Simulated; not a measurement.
Space group P4/mmm (No. 123). a = 3.719 Å, b = 3.719 Å, c = 6.406 Å, α = 90.00°, β = 90.00°, γ = 90.00°
```tsv
atom	site	symmetry	x	y	z
Rb	1d	4/mmm	0.5000	0.5000	0.5000
Al	1a	4/mmm	0.0000	0.0000	0.0000
F	2f	mmm.	0.5000	0.0000	0.0000
F	2g	4mm	0.0000	0.0000	0.2784
```

Equation of state of this RbAlF4 structure (not necessarily the ground state), with shape and atoms relaxed at each volume where symmetry leaves them free. These are results of DFT PBE, scalar-relativistic, plane waves, PAW, not measurements.

Plane waves to 420 eV, a k mesh through Γ of 6×6×4 on the computed 6-atom cell and Gaussian smearing (0.02 eV); no spin polarisation.

```csv
V (Å³/atom),E − E(largest V) (meV/atom),P (GPa),gap on mesh (eV)
12.996,26.04,9.37,7.56
13.439,4.37,6.34,7.38
13.882,-9.52,3.83,7.21
14.325,-17.09,1.76,7.03
14.768,-19.53,0.02,6.86
15.211,-17.57,-1.41,6.69
15.654,-12.03,-2.60,6.53
16.245,0.00,-3.89,6.30
```

Question: Fit a third-order Birch–Murnaghan equation to E(V).

Answer: V0 = 14.78 Å³/atom, B0 = 52 GPa, B0' = 5.2.

Wall-clock times with 6 atoms in the input, where recorded: PBE fixed-volume relaxation (7 runs), 16 to 22 s each; PBE cell relaxation, 34 s. They ran on one thread of Arm Neoverse V2. The times give a sense of scale, and aren't a controlled comparison. The hosts were shared, and the program was a development build.
